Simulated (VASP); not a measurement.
**TaRu: equation of state with PBE**

TaRu:

```
Ta Ru
1.0
     3.05300    0.00000    0.00000
     0.00000    3.05300    0.00000
     0.00000    0.00000    3.38900
Ta Ru
1 1
Direct
  0.50000 0.50000 0.50000
  0.00000 0.00000 0.00000
```

* Program: VASP 6.6.1
* Task: equation of state
* Functional: PBE
* Potentials or basis: VASP PAW PBE potentials, release 64 (Ta_pv, Ru_pv)
* Cutoff: 520 eV
* k mesh: 9 × 9 × 8
* Occupations: fermi-dirac, width 0.05 eV
* Spin: no spin polarisation
* Further INCAR settings: ALGO = Normal; EDIFF = 1e-07; NBANDS = 20

| Quantity | Value |
| --- | --- |
| Equilibrium volume | 16.01 Å³/atom |
| Bulk modulus at fixed shape and positions | 253 GPa |
| Pressure derivative of the bulk modulus | 4.3 |

Energy against volume, from the lowest point:
```tsv
volume (Å³/atom)	energy (meV/atom)
14.846	75.28
15.162	38.13
15.478	14.04
15.794	1.73
16.110	0.00
16.426	7.81
16.742	24.20
```

All runs of the series together: 3.1 min on 1 thread of Intel(R) Xeon(R) Platinum 8488C (Sapphire Rapids), on a shared host.

Caveat: the cell was scaled at fixed shape and fractional positions, which overstates the stiffness of a crystal with free parameters, most of all of layers and chains. The run has no spin-orbit coupling, so splittings on Ta are missing.
